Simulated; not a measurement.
Which way does ZnO + HgSe ⇌ ZnSe + HgO run?

Plane-wave DFT with scalar-relativistic PAW potentials, cutoff 420 eV, Γ-centred meshes chosen by cell and gap, Gaussian smearing with energies taken to zero width. Every cell was relaxed (cell and atoms) in a run of its own, within the symmetry of its start. Functional: PBE.

Total energies hold large constants for each element; a whole number of eV per atom of each element is taken off below, which cancels in a balanced reaction.

| compound | lowest structure computed | structures tried | V (Å³/atom) | gap on mesh (eV) | E (eV per formula unit, common shift removed) |
| --- | --- | --- | --- | --- | --- |
| ZnO | P6_3mc | 4 | 12.32 | 0.74 | -2.8466 |
| HgSe | F-43m | 4 | 30.66 | 0.00 | -0.9596 |
| ZnSe | F-43m | 2 | 23.54 | 1.15 | -1.5364 |
| HgO | P3_221 | 7 | 18.91 | 1.62 | -1.0426 |

Problem. Work out the reaction energy at 0 K.

Solution. ΔE = E(ZnSe) + E(HgO) − E(ZnO) − E(HgSe) = 1.227 eV, or 118 kJ per mole of reaction (307 meV/atom). The left side is lower: Zn takes O and Hg takes Se. Pauling's electronegativities (Zn 1.65, Hg 2.0; O 3.44, Se 2.55) would pair Zn with O, the most ionic bond; the result follows that. All four are computed as solids; where they are solids at ordinary conditions entropy changes little. A lower structure that wasn't tried would shift the value, and mixed crystals may lie lower than either side. This functional puts HgO lowest in P3_221, which isn't its usual phase at room temperature.

Spin-orbit coupling is left out, which matters for the bands of heavy elements. Each cell of HgO holds chains, and where no dispersion correction was added their binding is poorly described.

Time and hardware: 4 timed runs behind this (PBE cell relaxation; inputs of 2 to 6 atoms) took 13 to 96 s of wall time each, on 1 to 4 threads of various AMD EPYC, Arm Neoverse and Intel Xeon processors. Launch command of the longest: `dft run input.yaml --threads 1 --pin off --max-ram 2560MiB --backend cpu --events-out ev --progress --plain --runs-dir out`. The hosts were shared with other jobs. The program was a development build.
